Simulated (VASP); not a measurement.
Crystal: TiZn.

```xyz
2
Lattice="3.1237 0.0000 0.0000 0.0000 3.1237 0.0000 0.0000 0.0000 3.1237" Properties=species:S:1:pos:R:3 pbc="T T T"
Zn    0.0000    0.0000    0.0000
Ti    1.5619    1.5619    1.5619
```

The cell comes from a database or a generator and needn't be the stable form of this composition.

| Quantity | Value |
| --- | --- |
| Program | VASP 6.6.1 |
| Task | single point |
| Functional | PBE |
| Potentials or basis | VASP PAW PBE potentials, release 64 (Zn, Ti_sv) |
| Cutoff | 520 eV |
| k mesh | 9 × 9 × 9 |
| Occupations | fermi-dirac, width 0.05 eV |
| Spin | no spin polarisation |

On this cell: pressure 2.6 GPa; largest force zero by symmetry; band gap on the k mesh 0.20 eV, indirect (least direct gap 0.37 eV).

The same run follows on a disturbed copy (atoms moved at random, drawn with an rms of 0.05 Å):

```
Zn Ti
1.0
     3.12375    0.00000    0.00000
     0.00000    3.12375    0.00000
     0.00000    0.00000    3.12375
Zn Ti
1 1
Direct
  0.00299 0.01861 0.98731
  0.51626 0.50351 0.50206
```

**Question.** What changes?

**Answer.** The energy moves by +8.3 meV/atom; pressure 2.9 GPa; largest force 0.429 eV/Å; band gap on the k mesh 0.20 eV, indirect (least direct gap 0.37 eV).

Forces in eV/Å, atoms in the order of the input:
```
Zn   0.228 -0.260  0.253
Ti  -0.228  0.260 -0.253
```

Stress tensor (GPa, compression positive):
```
 2.89 -0.14  0.14
-0.14  2.87 -0.16
 0.14 -0.16  2.87
```

Caveats: an odd mesh through Γ misses points on the zone boundary, where band edges often lie.

Of two timed runs behind this (PBE single point; inputs of 2 atoms), the shorter took 12 s of wall time and the longer 96 s, on one MPI rank of Intel Xeon Platinum 8488C (Sapphire Rapids). Launch command: `mpirun -np 1 vasp_std > vasp.out`. The hosts were shared, so the times are rough.
